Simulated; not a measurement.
## ZrSe2: the effect of functional

The system is ZrSe2.

```
Zr Se
1.0
     3.77251    0.00000    0.00000
    -1.88625    3.26709    0.00000
     0.00000    0.00000    6.15044
Zr Se
1 2
Direct
  0.00000 0.00000 0.00000
  0.66667 0.33333 0.75000
  0.33333 0.66667 0.25000
```

The cell isn't the ideal one: volume scaled by 0.98.

Alike in all runs:

- Program: an electronic-structure code
- Task: single point
- Potentials or basis: all-electron LAPW, scalar-relativistic
- Basis error allowed: 0.002 eV/atom
- k mesh: 8 × 8 × 5
- Occupations: fermi-dirac, width 0.05 eV
- Spin: no spin polarisation

Problem. One run gave: gap on the mesh 0.34 eV; pressure 0.4 GPa; largest force 0.31 eV/Å. Which functional did it use?
A. r2SCAN
B. PBEsol
C. LDA

Solution. B.

```csv
functional,cutoff,gap on the mesh (eV),pressure (GPa),largest force (eV/Å)
LDA,219 eV (chosen from the basis error),0.31,-1.6,0.14
PBEsol,220 eV (chosen from the basis error),0.34,0.4,0.31
r2SCAN,220 eV (chosen from the basis error),0.69,3.2,0.38
```

Caveats: an odd mesh through Γ misses points on the zone boundary, where band edges often lie; this functional lacks dispersion, which binds the layers, so the pressure and a relaxed spacing across them are unreliable (some runs).

Wall-clock times with 3 atoms in the input: LDA single point, 16 s; PBEsol single point, 18 s; r2SCAN single point, 21 s. They ran on 2 threads of Intel Xeon Platinum 8375C (Ice Lake). The times give a sense of scale, and aren't a controlled comparison. The hosts were shared with other jobs. The program was a development build.
